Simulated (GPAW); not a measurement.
SnTe:

```
Te Sn
1.0
     0.00000    3.15085    3.15085
     3.15085    0.00000    3.15085
     3.15085    3.15085    0.00000
Te Sn
1 1
Cartesian
  3.1509 3.1509 3.1509
  0.0000 0.0000 0.0000
```

| Quantity | Value |
| --- | --- |
| Program | GPAW 26.7.0 |
| Task | relaxation of cell and atoms |
| Functional | RPBE |
| Dispersion | D3(BJ) |
| Potentials or basis | the program's PAW data sets (release 1.2.1) made for this functional |
| Cutoff | 600 eV |
| Basis | pw |
| k mesh | 7 × 7 × 7 |
| Occupations | fermi-dirac, width 0.05 eV |
| Spin | no spin polarisation |

At the start: pressure -10.7 GPa; volume 31.28 Å³/atom.

Problem. How do energy, volume and symmetry change on relaxing?

Solution. Over 5 steps the energy falls by 250.5 meV/atom and the volume is 25.13 Å³/atom (-19.7 %); space group Fm-3m (No. 225, to 0.05 Å).

Step by step:
```
step  energy change (eV)  largest force (eV/Å)  pressure (GPa)  volume (Å³)
   1              0.0000                0.0000          -10.67        62.56
   2             -0.1719                0.0000           -9.45        59.83
   3             -0.4403                0.0000            5.99        46.71
   4             -0.5006                0.0000           -0.64        50.70
   5             -0.5011                0.0000           -0.01        50.26
```

Final structure:
```
CELL_PARAMETERS angstrom
0.00000 2.92914 2.92914
2.92914 0.00000 2.92914
2.92914 2.92914 0.00000
ATOMIC_POSITIONS crystal
Te 0.50000 0.50000 0.50000
Sn 0.00000 0.00000 0.00000
```

Caveat: the real-space grid changes only in steps as the cell moves; the volume moved by over 15 % at a fixed basis, so the end points are rough; the volume moved by -20 % from the deposited cell, more than functionals usually miss.

The RPBE+D3(BJ) cell relaxation behind this (2 atoms in its input) needed 72 s of wall time on one thread of Arm Neoverse V1. The host was shared with other jobs, which can slow a run.
